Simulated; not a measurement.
A 5-atom cell of SrZn2N2 (P-3m1) from a materials database, relaxed with r2SCAN in a plane-wave code. Space group P-3m1 (No. 164), trigonal; a = 3.527 Å, c = 6.224 Å in the conventional setting, 13.41 Å³ an atom. Sr has 6 N at 2.67 Å; Zn has 4 N at 2.12–2.19 Å; N has 4 Zn at 2.12–2.19 Å and 3 Sr at 2.67 Å.

The axes x, y and z are those of this cell:
```yaml
crystal:
  lattice:
    - [3.52738, 0.00000, 0.00000]
    - [-1.76369, 3.05480, 0.00000]
    - [0.00000, 0.00000, 6.22432]
  atoms:
    - { symbol: Sr, position: [0.00000, 0.00000, 0.50000] }
    - { symbol: Zn, position: [0.66667, 0.33333, 0.12860] }
    - { symbol: Zn, position: [0.33333, 0.66667, 0.87140] }
    - { symbol: N, position: [0.66667, 0.33333, 0.77684] }
    - { symbol: N, position: [0.33333, 0.66667, 0.22316] }
```

Unstrained: The PBE gap is direct at Γ: 0.563 eV. r2SCAN gives a direct gap of 0.941 eV at Γ. The HSE06 gap is direct at Γ: 1.657 eV. Meshes: PBE 12×12×4, r2SCAN 12×12×4, HSE06 6×6×2. Strains are changes of length per length. After each strain the atoms were relaxed again with r2SCAN in this cell and within any symmetry left, so distortions that break it or need a larger cell weren't tested; points keep the names that they have in the unstrained zone. Spin-unpolarised throughout; all numbers are computed.

**Question.** Estimate what biaxial -4.62 % in x and y, z held does to the gap.

**Answer.** PBE: the gap goes from 0.563 to 0.842 eV (+0.279 eV); with r2SCAN the top three valence levels at Γ, grouped 2+1 from the top over 150 meV, become 2+1 over 345 meV. r2SCAN: the gap goes from 0.941 to 1.240 eV (+0.299 eV). HSE06: the gap goes from 1.657 to 2.014 eV (+0.358 eV). The r2SCAN energy rises by 58.3 meV an atom.

**Question.** Estimate what isotropic +5.42 % on every length does to the gap.

**Answer.** PBE: gap 0.56 before, 0 after (eV); it has closed; with r2SCAN the top three valence levels at Γ, grouped 2+1 from the top over 150 meV, become 2+1 over 173 meV. r2SCAN: the gap goes from 0.941 to 0.213 eV (-0.728 eV). HSE06: the gap goes from 1.657 to 0.781 eV (-0.875 eV). The r2SCAN energy rises by 111.9 meV an atom.

**Question.** Apply uniaxial +0.76 % along y, other directions held. How far does the gap move, against the unstrained cell?

**Answer.** PBE: the gap goes from 0.563 to 0.520 eV (-0.043 eV); with r2SCAN the top three valence levels at Γ, grouped 2+1 from the top over 150 meV, become 1+1+1 over 152 meV. r2SCAN: the gap goes from 0.941 to 0.896 eV (-0.045 eV). HSE06: the gap goes from 1.657 to 1.607 eV (-0.049 eV). The r2SCAN energy rises by 0.5 meV an atom.

The runs are scalar-relativistic, without spin-orbit coupling.

The meshes of the hybrids are coarse, so their gaps aren't converged to the digits shown.

The splittings at Γ are without spin-orbit coupling, which regroups them where it is of like size.

Wall time of the runs with 5 atoms in the input: PBE single point (4 runs), 2.5 to 5.6 s each; r2SCAN single point (4 runs), 5.5 to 13 s each; HSE06 single point (4 runs), 30 to 45 s each. They ran on 4 threads of Arm Neoverse V1. Launch command: `dft run input.yaml --threads 4 --pin off --max-ram 4608MiB --backend cpu --events-out ev --progress --plain --runs-dir out`. This isn't a like-for-like benchmark. The hosts were shared with other jobs. The program was a development build.
